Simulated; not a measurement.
## Density of states of YbSn₃

Space group Pm-3m (No. 221). a = 4.683 Å, b = 4.683 Å, c = 4.683 Å, α = 90.00°, β = 90.00°, γ = 90.00°
| atom | site | symmetry | x | y | z |
| --- | --- | --- | --- | --- | --- |
| Yb | 1a | m-3m | 0.0000 | 0.0000 | 0.0000 |
| Sn | 3c | 4/mm.m | 0.0000 | 0.5000 | 0.5000 |

The runs use the primitive cell with vectors (4.683, 0.000, 0.000), (0.000, 4.683, 0.000), (0.000, 0.000, 4.683) Å, to which the k mesh refers.

The cell is COD entry 1541075, as deposited and not checked against the literature; nothing was relaxed.

Where the f shell is localised, expect the real compound to differ from this run without U.

Spin–orbit coupling is left out, though it moves levels of the heavy atoms by tenths of an eV or more.

Level of theory: DFT, PBE, all-electron LAPW, scalar-relativistic.

The runs use a Γ-centred 9×9×9 k mesh, Fermi–Dirac smearing of 0.05 eV, basis error target 1 meV/atom, no spin polarisation.

**Question.** Where is the centre of the filled Yb 4f states between -14 eV and the top of the filled states?

**Answer.** -0.57 eV from the Fermi level.

**Question.** Tabulate the density of states.

**Answer.** States per eV and cell, averaged over 0.6 eV, from -5.8 to 3.6 eV, with energies (bin centres) from the Fermi level; empty bins are left out. The partial columns, the largest 3 alone, are projections on Löwdin-orthogonalised atomic shells (those that the program's projection atoms carry: the occupied ones and, for some elements, an empty d or f shell; other empty shells have no column), summed over atoms of an element. Weights on diffuse s and p shells depend on that basis and aren't pure angular character.
```
E (eV)  total  Yb 4f  Sn 5p  Yb 5d
  -5.6   0.87   0.00   0.15   0.13
  -5.0   0.48   0.00   0.05   0.07
  -4.4   0.51   0.00   0.38   0.04
  -3.8   1.29   0.01   0.95   0.12
  -3.2   1.90   0.01   1.46   0.17
  -2.6   2.47   0.03   1.88   0.34
  -2.0   2.24   0.06   1.56   0.40
  -1.4   2.48   0.22   1.47   0.47
  -0.8  18.30  16.45   1.22   0.39
  -0.2   7.48   6.11   0.81   0.26
   0.4   2.28   0.25   1.28   0.37
   1.0   2.47   0.09   1.36   0.47
   1.6   2.36   0.04   1.14   0.48
   2.2   1.99   0.02   1.03   0.48
   2.8   3.41   0.01   1.29   1.33
   3.4   4.83   0.01   1.79   2.04
```

The run behind this (4 atoms in its input) took 86 s of wall time on one thread (processor not recorded). The program was a development build.
